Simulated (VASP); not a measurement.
Input of a VASP 6.6.1 run:

The input INCAR:

```
SYSTEM = SrFeO3
PREC     = Accurate       ! precision mode
ENCUT    = 520            ! plane-wave cutoff, eV
EDIFF    = 1E-6           ! SCF threshold, eV
ISMEAR   = -1             ! smearing method
SIGMA    = 0.05           ! smearing width, eV
LREAL    = .FALSE.        ! projectors in reciprocal space
LASPH    = .TRUE.         ! aspherical terms in the spheres
NELM     = 100            ! most SCF steps
ALGO     = Fast           ! electronic algorithm
ISIF     = 2              ! what is computed and relaxed
LWAVE    = .FALSE.        ! write WAVECAR
LCHARG   = .FALSE.        ! write CHGCAR
ISPIN    = 2              ! spin polarisation
MAGMOM   = 0 -2.02 0 0 0  ! initial moments
LORBIT   = 11             ! projections on sites
LMAXMIX  = 4              ! l up to which the mixer works
GGA      = PS             ! functional
```

Contents of KPOINTS:

```
regular mesh
0
G
  5 5 5
  0 0 0
```

Contents of POSCAR:

```
SrFeO3
1.0
    3.8288137933      0.0000000000      0.0000000000
    0.0000000000      3.8288137933      0.0000000000
    0.0000000000      0.0000000000      3.8288137933
Sr Fe O
1 1 3
Direct
    0.0000000000      0.0000000000      0.0000000000
    0.5000000000      0.5000000000      0.5000000000
    0.5000000000      0.5000000000      0.0000000000
    0.5000000000      0.0000000000      0.5000000000
    0.0000000000      0.5000000000      0.5000000000
```

Potentials or basis: VASP PAW PBE potentials, release 64 (Sr_sv, Fe, O).

Command:

```console
$ cat potpaw_PBE.64/Sr_sv/POTCAR potpaw_PBE.64/Fe/POTCAR potpaw_PBE.64/O/POTCAR > POTCAR
$ mpirun -np 1 vasp_std > vasp.out
```

Problem. What does it give for the site moments?

Solution. Sr -0.01; Fe -2.58; O -0.12 μB.

Problem. What does it give for the net moment?

Solution. -3.10 μB per cell.

Caveat: a cell with one magnetic atom can't hold antiferromagnetic order, which such compounds often take.

Cost: the PBEsol single point behind this (5 atoms in its input) took 91 s of wall time on one MPI rank of AMD EPYC 7R43 (Zen 3). The host was shared with other jobs, which can slow a run.
